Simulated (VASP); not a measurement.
Wanted: the native input for a VASP 6.6.1 run.

- Task: band structure
- Functional: PW91
- Potentials or basis: VASP PAW PBE potentials, release 64 (As, Ga_d)
- Cutoff: 520 eV
- k mesh: 8 × 8 × 4
- Occupations: fermi-dirac, width 0.05 eV
- Spin: no spin polarisation
- Further INCAR settings: ALGO = Fast; EDIFF = 1e-06; NBANDS = 26

Crystal: GaAs.

```
As Ga
1.0
     3.99359    0.00000    0.00000
    -1.99680    3.45855    0.00000
     0.00000    0.00000    6.58611
As Ga
2 2
Direct
  0.66667 0.33333 0.87402
  0.33333 0.66667 0.37402
  0.66667 0.33333 0.49998
  0.33333 0.66667 0.99998
```

Measurements of this composition are mostly on another form, of space group No. 216.

These files were run (other wordings do the same):

POSCAR

```
GaAs
1.0
    3.9935904432      0.0000000000      0.0000000000
   -1.9967952216      3.4585507761      0.0000000000
    0.0000000000      0.0000000000      6.5861091900
As Ga
2 2
Direct
    0.6666666667      0.3333333333      0.8740159000
    0.3333333333      0.6666666667      0.3740159000
    0.6666666667      0.3333333333      0.4999841000
    0.3333333333      0.6666666667      0.9999841000
```

INCAR.step1

```
SYSTEM = GaAs
PREC     = Accurate       ! precision mode
ENCUT    = 520            ! plane-wave cutoff, eV
EDIFF    = 1E-6           ! SCF threshold, eV
ISMEAR   = -1             ! smearing method
SIGMA    = 0.05           ! smearing width, eV
LREAL    = .False.        ! projectors in reciprocal space
LASPH    = .True.         ! aspherical terms in the spheres
NELM     = 60             ! most SCF steps
ALGO     = Fast           ! electronic algorithm
ISIF     = 2              ! what is computed and relaxed
LWAVE    = .False.        ! write WAVECAR
LCHARG   = .True.         ! write CHGCAR
GGA      = 91             ! functional
NBANDS   = 26             ! bands
```

KPOINTS.step1

```
regular mesh
0
Gamma
  8 8 4
  0 0 0
```

INCAR.step2

```
SYSTEM = GaAs
PREC     = Accurate       ! precision mode
ENCUT    = 520            ! plane-wave cutoff, eV
EDIFF    = 1E-6           ! SCF threshold, eV
ISMEAR   = 0              ! smearing method
SIGMA    = 0.05           ! smearing width, eV
LREAL    = .False.        ! projectors in reciprocal space
LASPH    = .True.         ! aspherical terms in the spheres
NELM     = 60             ! most SCF steps
ALGO     = Fast           ! electronic algorithm
ISIF     = 2              ! what is computed and relaxed
LWAVE    = .False.        ! write WAVECAR
LCHARG   = .False.        ! write CHGCAR
GGA      = 91             ! functional
NBANDS   = 26             ! bands
ICHARG   = 11             ! starting density
```

KPOINTS.step2

```
path GMKGALHA,LM,KH
10
line-mode
reciprocal
 0.0000000000  0.0000000000  0.0000000000  G
 0.5000000000  0.0000000000  0.0000000000  M

 0.5000000000  0.0000000000  0.0000000000  M
 0.3333333333  0.3333333333  0.0000000000  K

 0.3333333333  0.3333333333  0.0000000000  K
 0.0000000000  0.0000000000  0.0000000000  G

 0.0000000000  0.0000000000  0.0000000000  G
 0.0000000000  0.0000000000  0.5000000000  A

 0.0000000000  0.0000000000  0.5000000000  A
 0.5000000000  0.0000000000  0.5000000000  L

 0.5000000000  0.0000000000  0.5000000000  L
 0.3333333333  0.3333333333  0.5000000000  H

 0.3333333333  0.3333333333  0.5000000000  H
 0.0000000000  0.0000000000  0.5000000000  A

 0.5000000000  0.0000000000  0.5000000000  L
 0.5000000000  0.0000000000  0.0000000000  M

 0.3333333333  0.3333333333  0.0000000000  K
 0.3333333333  0.3333333333  0.5000000000  H
```

Potentials or basis: VASP PAW PBE potentials, release 64 (As, Ga_d).

Command:

```sh
$ cat potpaw_PBE.64/As/POTCAR potpaw_PBE.64/Ga_d/POTCAR > POTCAR
$ cp INCAR.step1 INCAR
$ cp KPOINTS.step1 KPOINTS
$ mpirun -np 1 vasp_std > vasp.out
$ cp INCAR.step2 INCAR
$ cp KPOINTS.step2 KPOINTS
$ mpirun -np 1 vasp_std > vasp.out
```

It gave:

* Band gap on the k mesh: 0.46 eV, direct
* Band gap along the path: 0.46 eV, direct

Caveat: the log is that of the step along the path at fixed density, whose energy, stress, charges and moments have no meaning.

Run time: 3.2 min on 1 thread of Intel(R) Xeon(R) Platinum 8559C (Emerald Rapids) (shared host), peak memory 0.31 GiB.
